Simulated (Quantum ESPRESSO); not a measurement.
# SnS2 (Berndtite-2T) (P-3m1) in Quantum ESPRESSO: further runs, part 2 of 3

Quantum ESPRESSO 7.5. Earlier steps stand in the parts before.

### 6 Single point, PBEsol, 22.43 Å³/atom

pw.in reads:

```
&CONTROL
  calculation = 'scf'
  prefix = 'pwscf'
  outdir = './tmp'
  pseudo_dir = './pseudo'
  tprnfor = .true.
  tstress = .true.
  disk_io = 'nowf'
/
&SYSTEM
  ibrav = 0
  nat = 3
  ntyp = 2
  ecutwfc = 72
  nbnd = 20
  occupations = 'smearing'
  smearing = 'fd'
  degauss = 0.00367493
/
&ELECTRONS
  conv_thr = 6d-10
  electron_maxstep = 120
  mixing_beta = 0.5
/
ATOMIC_SPECIES
Sn   118.7100 Sn.upf
S     32.0600 S.upf
CELL_PARAMETERS angstrom
   3.6390000000    0.0000000000    0.0000000000
  -1.8195000000    3.1514664444    0.0000000000
   0.0000000000    0.0000000000    5.8680000000
ATOMIC_POSITIONS crystal
Sn     0.0000000000    0.0000000000    0.0000000000
S      0.6666666667    0.3333333333    0.7500000000
S      0.3333333333    0.6666666667    0.2500000000
K_POINTS automatic
8 8 5 0 0 0
```

Potentials or basis: PseudoDojo 0.4.1 SR PBEsol standard.

Launch:

```bash
$ OMP_NUM_THREADS=1 pw.x -in pw.in > pw.out
```

Run time: 59 s. Hardware: 1 thread of Arm Neoverse V1, shared host; peak memory 0.12 GiB.

It converged, with:

```
Free energy            : -2740.4353 eV
Pressure               : 1.4 GPa
Largest force          : 0.140 eV/Å
Band gap on the k mesh : 1.35 eV, indirect (least direct gap 1.85 eV)
```

Caveat: spin-orbit coupling is left out, which moves the levels of the heavy elements; an odd mesh through Γ misses points on the zone boundary, where band edges often lie; this functional lacks dispersion, which binds the layers, so the pressure and a relaxed spacing across them are unreliable.

### 7 Single point, PBEsol, 22.88 Å³/atom

pw.in, as its differences from that of step 6:

```diff
@@ -28,5 +28,5 @@
 CELL_PARAMETERS angstrom
-   3.6390000000    0.0000000000    0.0000000000
-  -1.8195000000    3.1514664444    0.0000000000
-   0.0000000000    0.0000000000    5.8680000000
+   3.6631000401    0.0000000000    0.0000000000
+  -1.8315500200    3.1723376913    0.0000000000
+   0.0000000000    0.0000000000    5.9068620597
 ATOMIC_POSITIONS crystal
```

Launch:

```bash
$ OMP_NUM_THREADS=1 pw.x -in pw.in > pw.out
```

It took 61 s on 1 thread of Arm Neoverse V1, shared host; peak memory 0.12 GiB.

The run converged. Its results:

* Free energy: -2740.4405 eV
* Pressure: -0.2 GPa
* Largest force: 0.052 eV/Å
* Band gap on the k mesh: 1.31 eV, indirect (least direct gap 1.73 eV)

Caveat: spin-orbit coupling is left out, which moves the levels of the heavy elements; an odd mesh through Γ misses points on the zone boundary, where band edges often lie; this functional lacks dispersion, which binds the layers, so the pressure and a relaxed spacing across them are unreliable.

### 8 Single point, PBEsol, 23.33 Å³/atom

pw.in, as its differences from that of step 7:

```diff
@@ -28,5 +28,5 @@
 CELL_PARAMETERS angstrom
-   3.6631000401    0.0000000000    0.0000000000
-  -1.8315500200    3.1723376913    0.0000000000
-   0.0000000000    0.0000000000    5.9068620597
+   3.6868870705    0.0000000000    0.0000000000
+  -1.8434435353    3.1929378640    0.0000000000
+   0.0000000000    0.0000000000    5.9452193816
 ATOMIC_POSITIONS crystal
```

Launch:

```bash
$ OMP_NUM_THREADS=1 pw.x -in pw.in > pw.out
```

Run time: 62 s. Hardware: 1 thread of Arm Neoverse V1, shared host; peak memory 0.13 GiB.

It converged, with:

```
Free energy            : -2740.4327 eV
Pressure               : -1.7 GPa
Largest force          : 0.230 eV/Å
Band gap on the k mesh : 1.27 eV, indirect (least direct gap 1.62 eV)
```

Caveat: spin-orbit coupling is left out, which moves the levels of the heavy elements; an odd mesh through Γ misses points on the zone boundary, where band edges often lie; this functional lacks dispersion, which binds the layers, so the pressure and a relaxed spacing across them are unreliable.

### 9 Single point, PBEsol, 23.78 Å³/atom

pw.in, as its differences from that of step 8:

```diff
@@ -28,5 +28,5 @@
 CELL_PARAMETERS angstrom
-   3.6868870705    0.0000000000    0.0000000000
-  -1.8434435353    3.1929378640    0.0000000000
-   0.0000000000    0.0000000000    5.9452193816
+   3.7103710608    0.0000000000    0.0000000000
+  -1.8551855304    3.2132755961    0.0000000000
+   0.0000000000    0.0000000000    5.9830880420
 ATOMIC_POSITIONS crystal
```

Potentials or basis: PseudoDojo 0.4.1 SR PBEsol standard.

Launch:

```bash
$ OMP_NUM_THREADS=1 pw.x -in pw.in > pw.out
```

Run time: 63 s. Hardware: 1 thread of Arm Neoverse V1, shared host; peak memory 0.13 GiB.

Results (log left out):

```yaml
Free_energy: -2740.4131 eV
Pressure: -3.0 GPa
Largest_force: 0.393 eV/Å
Band_gap_on_the_k_mesh: 1.23 eV, indirect (least direct gap 1.52 eV)
```

Caveat: spin-orbit coupling is left out, which moves the levels of the heavy elements; an odd mesh through Γ misses points on the zone boundary, where band edges often lie; this functional lacks dispersion, which binds the layers, so the pressure and a relaxed spacing across them are unreliable.

### 10 Equation of state, PBEsol

Potentials or basis: PseudoDojo 0.4.1 SR PBEsol standard.

No new run: the results of the series are fitted here.

What came out:

```
Equilibrium volume                        : 22.83 Å³/atom
Bulk modulus at fixed shape and positions : 80 GPa
Pressure derivative of the bulk modulus   : 4.7
```

Energy against volume, from the lowest point:
```tsv
volume (Å³/atom)	energy (meV/atom)
21.086	38.58
21.535	20.41
21.983	8.34
22.432	1.73
22.880	0.00
23.329	2.62
23.778	9.13
```

Caveat: the cell was scaled at fixed shape and fractional positions, which overstates the stiffness of a crystal with free parameters, most of all of layers and chains; this functional lacks dispersion, which binds the layers, so the pressure and a relaxed spacing across them are unreliable.

(Part 2 of 3 ends here.)
